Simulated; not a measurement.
# Which way does HgBr + KI ⇌ HgI + KBr run?

Plane-wave DFT with scalar-relativistic PAW potentials, cutoff 420 eV, Γ-centred meshes chosen by cell and gap, Gaussian smearing with energies taken to zero width. Every cell was relaxed (cell and atoms) in a run of its own, within the symmetry of its start. Functional: PBEsol.

Total energies hold large constants for each element; a whole number of eV per atom of each element is taken off below, which cancels in a balanced reaction.

```csv
compound,lowest structure computed,structures tried,V (Å³/atom),gap on mesh (eV),"E (eV per formula unit, common shift removed)"
HgBr,I4/mmm,1,29.68,1.95,-1.2863
KI,Fm-3m,1,42.98,3.87,-3.2552
HgI,I4/mmm,3,34.16,1.32,-0.7778
KBr,Fm-3m,2,35.12,4.34,-3.9842
```

Work out the reaction energy at 0 K.

ΔE = E(HgI) + E(KBr) − E(HgBr) − E(KI) = -0.220 eV, or -21 kJ per mole of reaction (-55 meV/atom). The right side is lower: Hg takes I and K takes Br. Pauling's electronegativities (K 0.82, Hg 2.0; Br 2.96, I 2.66) would pair K with Br, the most ionic bond; the result follows that. All four are computed as solids; where they are solids at ordinary conditions entropy changes little. A lower structure that wasn't tried would shift the value, and mixed crystals may lie lower than either side.

Spin-orbit coupling is left out, which matters for the bands of heavy elements.

Cost: 4 timed runs behind this (PBEsol cell relaxation; inputs of 2 to 4 atoms) needed 1.4 to 61 s of wall time each, on 1 to 4 threads of various AMD EPYC and Arm Neoverse processors. Launch command of the longest: `dft run input.yaml --threads 1 --pin off --max-ram 2560MiB --backend cpu --events-out ev --progress --plain --runs-dir out`. The hosts were shared with other jobs. The program was a development build.
